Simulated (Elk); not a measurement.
**ScAl: single point with PBE**

ScAl:

```
CELL_PARAMETERS angstrom
3.37035 0.00000 0.00000
0.00000 3.37035 0.00000
0.00000 0.00000 3.37035
ATOMIC_POSITIONS crystal
Sc 0.50000 0.50000 0.50000
Al 0.00000 0.00000 0.00000
```

The cell comes from a database or a generator and needn't be the stable form of this composition.

* Program: Elk 11.2.3 (patched build)
* Task: single point
* Functional: PBE
* Potentials or basis: APW+lo converged
* rgkmax: 10
* k mesh: 8 × 8 × 8
* Occupations: fermi-dirac, width 0.05 eV
* Spin: no spin polarisation

```yaml
Band_gap_on_the_k_mesh: none (metal or under the smearing width)
Density_of_states_at_the_Fermi_level: 1.19 states/eV per cell
```

Levels at points of the mesh, in eV from the Fermi level:
| k point | band 6 | band 7 | band 8 | band 9 | band 10 | band 11 | band 12 | band 13 | band 14 | band 15 |
| --- | --- | --- | --- | --- | --- | --- | --- | --- | --- | --- |
| (0.00, 0.00, 0.00) | -28.04 | -28.04 | -8.48 | -0.67 | -0.67 | 2.71 | 2.71 | 2.71 | 3.71 | 3.71 |
| (0.50, 0.00, 0.00) | -28.02 | -28.02 | -5.71 | -4.56 | 0.27 | 0.78 | 0.78 | 2.93 | 3.79 | 5.98 |
| (0.50, 0.50, 0.00) | -28.19 | -28.01 | -4.73 | -1.88 | -1.88 | -0.83 | 1.53 | 1.53 | 3.67 | 4.88 |
| (0.50, 0.50, 0.50) | -28.17 | -28.17 | -2.56 | -2.56 | -2.56 | -0.50 | 2.90 | 2.90 | 2.90 | 3.74 |

It took 30 s on 4 threads of Arm Neoverse V1, on a shared host, peak memory 0.23 GiB.

Caveat: some core charge leaks from the spheres.
